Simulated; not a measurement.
## Ta2N: the effect of functional

Crystal: Ta2N.

```
Ta N
1.0
     3.15382    0.00000    0.00000
    -1.57691    2.73129    0.00000
     0.00000    0.00000    4.93393
Ta N
2 1
Direct
  0.33333 0.66667 0.25471
  0.66667 0.33333 0.74529
  0.00000 0.00000 0.00000
```

The cell comes from a database or a generator and needn't be the stable form of this composition.

The cell isn't the ideal one: volume scaled by 1.04.

Alike in all runs:

| Quantity | Value |
| --- | --- |
| Program | unnamed code |
| Task | single point |
| Potentials or basis | all-electron LAPW, scalar-relativistic |
| Cutoff | 327 eV (chosen from the basis error) |
| Basis error allowed | 0.002 eV/atom |
| k mesh | 10 × 10 × 6 |
| Occupations | fermi-dirac, width 0.05 eV |
| Spin | no spin polarisation |

One run gave: pressure -23.4 GPa; largest force 0.64 eV/Å. Which functional did it use?
A. PBEsol
B. LDA
C. r2SCAN

B.

| functional | pressure (GPa) | largest force (eV/Å) |
| --- | --- | --- |
| LDA | -23.4 | 0.64 |
| PBEsol | -18.4 | 0.49 |
| r2SCAN | -15.1 | 0.10 |

Wall-clock times with 3 atoms in the input: LDA single point, 31 s; PBEsol single point, 31 s; r2SCAN single point, 34 s. They ran on 2 threads of Arm Neoverse V1. The times give a sense of scale, and aren't a controlled comparison. The hosts were shared, and the program was a development build.
